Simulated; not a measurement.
The system is NiTe2 (Melonite).

```xyz
3
Lattice="3.8610 0.0000 0.0000 -1.9305 3.3437 0.0000 0.0000 0.0000 5.2970" Properties=species:S:1:pos:R:3 pbc="T T T"
Te    1.9305    1.1146    3.9727
Te    0.0000    2.2291    1.3242
Ni    0.0000    0.0000    0.0000
```

Base run:

* Program: an electronic-structure code
* Functional: r2SCAN
* Potentials or basis: built-in PAW
* Cutoff: 500 eV (not typed: the program's choice for these potentials)
* k mesh: 8 × 8 × 5
* Occupations: fermi-dirac, width 0.05 eV
* Spin: collinear spin, ferromagnetic start
* Starting moments: [0.0, 0.0, 1.0] μB
* Hubbard terms: Ni d U = 3 eV

Its results: band gap on the k mesh none (metal or under the smearing width); pressure 1.1 GPa; net moment 0.38 μB per cell; site moments Te -0.06; Ni +0.60 μB; largest force 0.064 eV/Å.

Q: The run is repeated on the same cell with these changes: hubbard terms from Ni d U = 3 eV to Ni d U = 4 eV. What comes out?

A: Band gap on the k mesh none (metal or under the smearing width); pressure 1.9 GPa; net moment 0.42 μB per cell; site moments Te -0.08; Ni +0.72 μB; largest force 0.054 eV/Å.

Caveats: the magnetic or orbital state may not be the lowest; spin-orbit coupling is left out, which moves the levels of the heavy elements; the PAW data sets come from PBE, with cores solved anew for the run's functional, which leaves a small shift of forces and pressure; the U is typed as a test and isn't derived for this compound; a cell with one magnetic atom can't hold antiferromagnetic order, which such compounds often take (some runs).

Timing: two timed runs behind this (r2SCAN+U band structure; inputs of 3 atoms) needed 40 s of wall time each, on 2 threads of Arm Neoverse V2. Launch command: `dft run input.yaml --threads 2 --pin off --max-ram 5632MiB --backend cpu --events-out ev --progress --plain --runs-dir out`. The hosts were shared, and the program was a development build.
